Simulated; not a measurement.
LaBiS₂O (P4/nmm) from a database structure, relaxed with r2SCAN+rVV10. Space group P4/nmm (No. 129), tetragonal; a = 4.031 Å, c = 13.974 Å in the conventional setting, 22.71 Å³ an atom. Around La lie 4 O at 2.37 Å; around Bi lie 6 S at 2.49–3.35 Å; around S lie 5 Bi at 2.86–3.35 Å; around S lie 1 Bi at 2.49 Å; around O lie 4 La at 2.37 Å.

3 runs of a PAW code on this cell differ in the functional (and in the settings that go with it). Levels are in eV from each run's valence top; v1 is the last filled band, c1 the first empty one.

Run A, mean stress +1.0 GPa (compression positive):
```
point     v2     v1    c1    c2
    Γ  -0.17  -0.17  3.82  4.11
    X  -0.04  -0.04  1.07  1.07
    M  -0.98  -0.98  4.17  4.17
    Z  -0.18  -0.18  3.84  3.96
```

Run B, mean stress +0.6 GPa (compression positive):
```
point     v2     v1    c1    c2
    Γ  -0.34  -0.34  4.44  4.61
    X  -0.04  -0.04  1.46  1.46
    M  -1.12  -1.12  4.70  4.70
    Z  -0.35  -0.35  4.44  4.48
```

Run C, mean stress +0.2 GPa (compression positive):
```
point     v2     v1    c1    c2
    Γ  -0.49  -0.49  5.06  5.18
    X  -0.04  -0.04  1.90  1.90
    M  -1.25  -1.25  5.29  5.29
    Z  -0.51  -0.51  4.99  5.10
```

Question: Match the runs to r2SCAN, r2SCANh, PBE0.

Answer: A is r2SCAN, B is r2SCANh, C is PBE0. In order of the gap: r2SCAN 1.04, r2SCANh 1.42, PBE0 1.86 eV.

Calculated for a static, non-magnetic cell.

Spin-orbit coupling is left out; in compounds of Pb, Bi, Tl or Hg it can lower a gap by up to about 1 eV, split its edges or invert the bands.

The stress of a hybrid is loosely converged in these runs.

The meshes of the hybrids are coarse, so their gaps aren't converged to the digits shown.

Time and hardware: 6 timed runs behind this (inputs of 10 atoms) took 9.6 s to 4.1 min of wall time each (median 46 s), on 4 threads of Arm Neoverse V2. Among them: r2SCAN single point, 9.6 s; PBE band structure, 11 s; r2SCAN+rVV10 relaxation, 71 s; PBE0 single point, 2.5 min; r2SCANh single point, 4.1 min. Launch command: `dft run input.yaml --threads 4 --pin off --max-ram 7372MiB --backend cpu --events-out ev --progress --plain --runs-dir out`. This isn't a like-for-like benchmark. The hosts were shared, so the times are rough. The program was a development build.
